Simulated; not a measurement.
**GdAl: frozen-core PAW against all-electron methods**

```xyz
2
Lattice="3.6280 0.0000 0.0000 0.0000 3.6280 0.0000 0.0000 0.0000 3.6280" Properties=species:S:1:pos:R:3 pbc="T T T"
Gd    0.0000    0.0000    0.0000
Al    1.8140    1.8140    1.8140
```

Atoms are numbered in the order listed.

The conventional cell has a = 3.628 Å, b = 3.628 Å, c = 3.628 Å, α = 90.00°, β = 90.00°, γ = 90.00°. Gd (atom 1) is surrounded by 8 Al at 3.14 Å. Around Al (atom 2) lie 8 Gd at 3.14 Å.

The cell is the one relaxed in the Materials Project (mp-12753), not relaxed further here; entries there can be hypothetical.

Semilocal functionals without a Hubbard term describe localised f shells poorly; where the shell is localised, the real material differs.

Other magnetic orders may lie lower; this is the state that the run reached.

No spin–orbit coupling, which matters for the heavy atoms here.

Methods: DFT, r2SCAN, PAW with the program's default frozen-core files, scalar-relativistic; DFT, r2SCAN, all-electron PAW with datasets made for the crystal, scalar-relativistic; DFT, r2SCAN, all-electron LAPW, scalar-relativistic.

For PAW: a Γ-centred 10×10×10 k mesh, Fermi–Dirac smearing of 0.08 eV, cutoff 500 eV, spin-polarised from start moments Gd1 7 μB; the PAW files were made with PBE, and the program remakes their frozen cores for this functional. The crystal-made all-electron datasets (AE datasets) take a cutoff of 260 eV at this cell. LAPW targets a basis error of 0.25 meV/atom. The runs share mesh, smearing and spin set-up. Plane-wave (PAW) pressures include the program's estimate of the Pulay term.

Stress and pressure are positive in compression.

Levels count from the Fermi level.

```json
{"quantity": "pressure (GPa)", "PAW": "0.19", "AE datasets": "0.21", "LAPW": "0.21"}
{"quantity": "moment of the cell (μB)", "PAW": "7.214", "AE datasets": "7.212", "LAPW": "7.212"}
{"quantity": "highest filled spin-up level at Γ (eV)", "PAW": "-1.296", "AE datasets": "-1.292", "LAPW": "-1.292"}
{"quantity": "lowest empty spin-up level at Γ (eV)", "PAW": "3.500", "AE datasets": "3.499", "LAPW": "3.499"}
{"quantity": "highest filled spin-up level at M (eV)", "PAW": "-1.160", "AE datasets": "-1.159", "LAPW": "-1.158"}
{"quantity": "lowest empty spin-up level at M (eV)", "PAW": "1.812", "AE datasets": "1.815", "LAPW": "1.816"}
{"quantity": "highest filled spin-up level at R (eV)", "PAW": "-1.285", "AE datasets": "-1.285", "LAPW": "-1.285"}
{"quantity": "lowest empty spin-up level at R (eV)", "PAW": "3.900", "AE datasets": "3.900", "LAPW": "3.900"}
```

PAW's pressure differs from the LAPW value by -0.02 GPa. Datasets made for the crystal and LAPW share parts of one code, so their agreement isn't an independent check.

Cost: 3 timed runs behind this (inputs of 2 atoms) needed 36 to 79 s of wall time each, on one thread (processor not recorded). The program was a development build.
